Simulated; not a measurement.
# LaGe (Cmcm): a single-point run

Wanted: a converged single-point run for LaGe (Cmcm), and a check of what comes out. The structure is shown as the input types it.

Method: DFT r2SCAN, scalar-relativistic, plane waves, PAW.

**1. The structure to begin with**

The structure is orthorhombic, space group Cmcm (No. 63). Conventional cell: a = 3.665 Å, b = 11.167 Å, c = 5.397 Å, α = 90.00°, β = 90.00°, γ = 90.00°. Around La (site symmetry m2m) lie 8 Ge at 2.54 to 2.66 Å and 2 La at 2.89 Å. Around La (site symmetry m2m) lie 6 Ge at 2.54 to 2.55 Å. Around Ge (site symmetry m) lie 2 Ge at 2.08 to 2.31 Å.

As a file:

```
La Ge
1.0
     1.83249   -5.58336    0.00000
     1.83249    5.58336    0.00000
     0.00000    0.00000    5.39733
La Ge
4 4
Direct
  0.95393 0.04607 0.75000
  0.04607 0.95393 0.25000
  0.77361 0.22639 0.25000
  0.22639 0.77361 0.75000
  0.59981 0.40019 0.55694
  0.40019 0.59981 0.05694
  0.40019 0.59981 0.44306
  0.59981 0.40019 0.94306
```

**2. The run**

input.yaml

```yaml
crystal:
  lattice:
    - [1.83249475, -5.58335577, 0.0]
    - [1.83249475, 5.58335577, 0.0]
    - [0.0, 0.0, 5.39732618]
  atoms:
    - { symbol: La, position: [0.9539267849, 0.0460732151, 0.75] }
    - { symbol: La, position: [0.0460732151, 0.9539267849, 0.25] }
    - { symbol: La, position: [0.7736112524, 0.2263887476, 0.25] }
    - { symbol: La, position: [0.2263887476, 0.7736112524, 0.75] }
    - { symbol: Ge, position: [0.5998140013, 0.4001859987, 0.5569351028] }
    - { symbol: Ge, position: [0.4001859987, 0.5998140013, 0.0569351028] }
    - { symbol: Ge, position: [0.4001859987, 0.5998140013, 0.4430648972] }
    - { symbol: Ge, position: [0.5998140013, 0.4001859987, 0.9430648972] }
basis:
  ecutwfc: 500
  ecutrho_ratio: 4
kpoints:
  mp_grid: { grid: [8, 8, 4] }
hamiltonian:
  xc: r2scan
scf:
  occupations: { method: gaussian, width: 0.05 }
  max_iter: 75
output:
  forces: true
  stress: true
```

Run with:

```sh
$ dft run input.yaml --threads 4 --pin off --max-ram 8192MiB --backend cpu --events-out ev --progress --plain --runs-dir out
```

What happens when this is run?

The run converged and reported no error. It gives a pressure of 159 GPa and a largest force of 3.7 eV/Å, which is large; a structure far from rest gives such values too, whatever the setting.

The structure is squeezed far below its natural size. The shortest distance in the input is 2.08 Å, between atoms 5 (Ge) and 8 (Ge).

Fix: use the intended lattice or bond lengths.

Cost: of two timed runs behind this (inputs of 8 atoms), the shorter needed 19 s of wall time and the longer 2.6 min, on 4 threads of Arm Neoverse V1. Among them: r2SCAN single point, 2.6 min. The hosts were shared, so the times are rough. The program was a development build.
